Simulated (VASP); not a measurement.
A run of VASP 6.6.1 is set up as follows.

File INCAR:

```
  PREC = Accurate
  ENCUT = 520
  EDIFF = 1E-6
  ISMEAR = 0
  SIGMA = 0.1
  LREAL = F
  LASPH = T
  NELM = 120
  ALGO = Normal
  ISIF = 3
  LWAVE = F
  LCHARG = F
  GGA = PE
  IBRION = 2
  NSW = 90
  EDIFFG = -0.01
  KPAR = 4
```

The input KPOINTS:

```
Automatic mesh
0
Gamma
  4 4 4
```

Contents of POSCAR:

```
MgTe2
1.0
    7.0250000000      0.0000000000      0.0000000000
    0.0000000000      7.0250000000      0.0000000000
    0.0000000000      0.0000000000      7.0250000000
Mg Te
4 8
Direct
    0.0000000000      0.0000000000      0.0000000000
    0.5000000000      0.0000000000      0.5000000000
    0.5000000000      0.5000000000      0.0000000000
    0.0000000000      0.5000000000      0.5000000000
    0.3890000000      0.3890000000      0.3890000000
    0.1110000000      0.6110000000      0.8890000000
    0.8890000000      0.1110000000      0.6110000000
    0.6110000000      0.8890000000      0.1110000000
    0.6110000000      0.6110000000      0.6110000000
    0.8890000000      0.3890000000      0.1110000000
    0.1110000000      0.8890000000      0.3890000000
    0.3890000000      0.1110000000      0.8890000000
```

Potentials or basis: VASP PAW PBE potentials, release 64 (Mg, Te).

Launch:

```sh
$ cat potpaw_PBE.64/Mg/POTCAR potpaw_PBE.64/Te/POTCAR > POTCAR
$ mpirun -np 4 vasp_std > vasp.out
```

Q: Predict the space group after relaxing (to 0.05 Å).

A: Pa-3 (No. 205).

Q: What does it give for the relaxed cell?

A: a = 7.105 Å, b = 7.105 Å, c = 7.105 Å, α = 90.00°, β = 90.00°, γ = 90.00°.

Q: Estimate the relaxed volume.

A: 29.89 Å³/atom.

Q: Predict the band gap on the k mesh.

A: 1.12 eV, indirect (least direct gap 1.13 eV).

Final structure:
```xyz
12
Lattice="7.1051 0.0000 0.0000 0.0000 7.1051 0.0000 0.0000 0.0000 7.1051" Properties=species:S:1:pos:R:3 pbc="T T T"
Mg    0.0000    0.0000    0.0000
Mg    3.5526    0.0000    3.5526
Mg    3.5526    3.5526    0.0000
Mg    0.0000    3.5526    3.5526
Te    2.7472    2.7472    2.7472
Te    0.8053    4.3579    6.2998
Te    6.2998    0.8053    4.3579
Te    4.3579    6.2998    0.8053
Te    4.3579    4.3579    4.3579
Te    6.2998    2.7472    0.8053
Te    0.8053    6.2998    2.7472
Te    2.7472    0.8053    6.2998
```

Caveat: spin-orbit coupling is left out, which moves the levels of the heavy elements. A k mesh can miss the band edges.

The PBE cell relaxation behind this (12 atoms in its input) needed 2.4 min of wall time on 4 MPI ranks of Intel Xeon Platinum 8488C (Sapphire Rapids). The host was shared with other jobs, which can slow a run.
